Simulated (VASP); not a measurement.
A run of VASP 6.6.1 is set up as follows.

Contents of INCAR:

```
SYSTEM = Te2Pd
PREC = Accurate
ENCUT = 300
EDIFF = 1E-7
ISMEAR = 0
SIGMA = 0.1
LREAL = .False.
LASPH = .True.
NELM = 60
ALGO = Normal
ISIF = 2
LWAVE = .False.
LCHARG = .False.
GGA = PS
IVDW = 12
NBANDS = 18
```

File KPOINTS:

```
regular mesh
0
Gamma
  9 9 6
  0 0 0
```

File POSCAR:

```
Te2Pd
1.0
    4.0365000000      0.0000000000      0.0000000000
   -2.0182500000      3.4957115400      0.0000000000
    0.0000000000      0.0000000000      5.1262000000
Te Pd
2 1
Direct
    0.3333333300      0.6666666700      0.2500000000
    0.6666666700      0.3333333300      0.7500000000
    0.0000000000      0.0000000000      0.0000000000
```

Potentials or basis: VASP PAW PBE potentials, release 64 (Te, Pd).

The run is started by

```sh
$ cat potpaw_PBE.64/Te/POTCAR potpaw_PBE.64/Pd/POTCAR > POTCAR
$ mpirun -np 1 vasp_std > vasp.out
```

Q: Estimate the dispersion energy per atom.

A: -0.503 eV.

Q: Estimate the band gap on the k mesh.

A: None (metal or under the smearing width).

Forces on the atoms (eV/Å):
```
Te   0.000  0.000  0.760
Te   0.000  0.000 -0.760
Pd   0.000  0.000  0.000
```

Caveat: the PAW data sets were made with another functional, which shifts forces and pressure a little; the cell's inner coordinates are idealised or old, which leaves forces on the atoms. The run has no spin-orbit coupling, so splittings on Te are missing.

Cost: the PBEsol+D3(BJ) single point behind this (3 atoms in its input) took 17 s of wall time on one MPI rank of Intel Xeon Platinum 8488C (Sapphire Rapids). The host was shared with other jobs.
